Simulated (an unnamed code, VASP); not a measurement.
# Two plane-wave programs on GaN

Contents of POSCAR:

```
GaN
1.0
    0.0427047000      2.2535056666      2.2535056666
    2.2535056666      0.0427047000      2.2535056666
    2.2535056666      2.2535056666      0.0427047000
Ga N
1 1
Direct
   -0.0337989887     -0.0337989887     -0.0337989887
    0.5337989887      0.5337989887      0.5337989887
```

Contents of INCAR.step1:

```
SYSTEM = GaN
PREC = Accurate
ENCUT = 520
ISMEAR = 0
SIGMA = 0.02
LREAL = .FALSE.
LASPH = .TRUE.
NELM = 100
NBANDS = 16
GGA = PE
ALGO = Normal
EDIFF = 1E-4
LWAVE = .TRUE.
LCHARG = .FALSE.
```

File INCAR.step2:

```
SYSTEM = GaN
PREC = Accurate
ENCUT = 520
EDIFF = 1E-7
ISMEAR = 0
SIGMA = 0.02
LREAL = .FALSE.
LASPH = .TRUE.
NELM = 100
ALGO = Normal
ISIF = 2
LWAVE = .FALSE.
LCHARG = .FALSE.
METAGGA = R2SCAN
LMIXTAU = .TRUE.
NBANDS = 16
ISTART = 1
```

Contents of KPOINTS:

```
regular mesh
0
G
  12 12 12
  0 0 0
```

Input for the unnamed code:

```yaml
crystal:
  lattice:
    - [0.0427047, 2.2535056666, 2.2535056666]
    - [2.2535056666, 0.0427047, 2.2535056666]
    - [2.2535056666, 2.2535056666, 0.0427047]
  atoms:
    - { symbol: Ga, position: [-0.0337989887, -0.0337989887, -0.0337989887] }
    - { symbol: "N", position: [0.5337989887, 0.5337989887, 0.5337989887] }
basis:
  ecutwfc: 500
kpoints:
  mp_grid: { grid: [12, 12, 12] }
hamiltonian:
  xc: r2scan
scf:
  occupations: { method: gaussian, width: 0.02 }
output:
  forces: true
  stress: true
  eigenvalues: true
  populations: true
```

Alike in both runs: task single point; functional r2SCAN; k mesh 12 × 12 × 12; occupations gaussian, width 0.02 eV; no spin polarisation.

```csv
,VASP,unnamed code
version,VASP 6.6.1,unnamed code
potentials or method,"VASP PAW PBE potentials, release 64 (Ga_d, N)","scalar-relativistic, plane waves, PAW"
plane-wave cutoff (eV),520,500
valence electrons in the cell,18,18
```

VASP gave:

| Property | Result |
| --- | --- |
| gap on the k mesh at the Fermi level (eV) | 0.65 |
| least direct gap on the mesh (eV) | 0.99 |
| pressure (GPa) | -9.0 |
| largest component of the traceless stress (GPa) | 0.60 |
| rms of the force components (eV/Å) | 0.150 |

Q: Which values does the unnamed code return?

A: gap on the k mesh at the Fermi level (eV): 0.68; least direct gap on the mesh (eV): 0.99; pressure (GPa): -9.8; largest component of the traceless stress (GPa): 0.90; rms of the force components (eV/Å): 0.191.

Atom by atom the forces differ by 0.041 eV/Å (rms over components). The functional is the same, so the differences come from potentials, cutoffs and numerics.

Caveats: the PAW data sets were made with another functional, which shifts forces and pressure a little (VASP). A k mesh can miss the band edges.

Run times:

|  | unnamed code | VASP |
| --- | --- | --- |
| wall time | 29 s | not given |
| run on | 1 thread | 1 core |
| processor | not recorded | AMD EPYC 9R45 (Zen 5) |
| launch command | `dft run input.yaml --threads 1 --pin off --max-ram 2560MiB --backend cpu --events-out ev --progress --plain --runs-dir out` | `mpirun -np 1 vasp_std > vasp.out` |

Each time is that of a single run on a host shared with other jobs, which can slow it. A time includes anything else that the run computed. The unnamed code was a development build.
